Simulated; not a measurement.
Compressing ZrH₂

Level of theory: DFT PBE, scalar-relativistic, plane waves, PAW. Settings: 420 eV cutoff, 16×16×16 k-mesh, Gaussian smearing of 0.10 eV, no spin polarisation.

The relaxed crystal:

```
CELL_PARAMETERS angstrom
0.00000 2.40404 2.40404
2.40404 0.00000 2.40404
2.40404 2.40404 0.00000
ATOMIC_POSITIONS crystal
Zr 0.00000 0.00000 0.00000
H 0.75000 0.75000 0.75000
H 0.25000 0.25000 0.25000
```

Cell and atoms are relaxed at each pressure within the symmetry of the start, at zero temperature, so transitions that lower the symmetry aren't seen. The k-mesh given is that at zero pressure and may differ at others. a, b and c are the lengths of the cell vectors above.

| P (GPa) | V (Å³/atom) | V/V0 | a (Å) | b (Å) | c (Å) |
| --- | --- | --- | --- | --- | --- |
| -1 | 9.33 | 1.007 | 3.408 | 3.408 | 3.408 |
| 0 | 9.26 | 1.000 | 3.400 | 3.400 | 3.400 |
| 1 | 9.19 | 0.993 | 3.391 | 3.391 | 3.391 |
| 4 | 9.00 | 0.972 | 3.367 | 3.367 | 3.367 |
| 12 | 8.57 | 0.926 | 3.313 | 3.313 | 3.313 |
| 25 | 8.04 | 0.868 | 3.243 | 3.243 | 3.243 |
| 50 | 7.32 | 0.790 | 3.143 | 3.143 | 3.143 |
| 90 | 6.57 | 0.709 | 3.032 | 3.032 | 3.032 |

Task: What bulk modulus and pressure derivative fit these points?

Result: A third-order Birch–Murnaghan fit gives B0 = 134 GPa and B0' = 3.9.

Run times: 8 of the runs behind this (inputs of 3 atoms) took 4.5 to 18 s of wall time each (median 8.8 s), on one thread (processor not recorded). Of these: PBE cell relaxation, 18 s. The program was a development build.
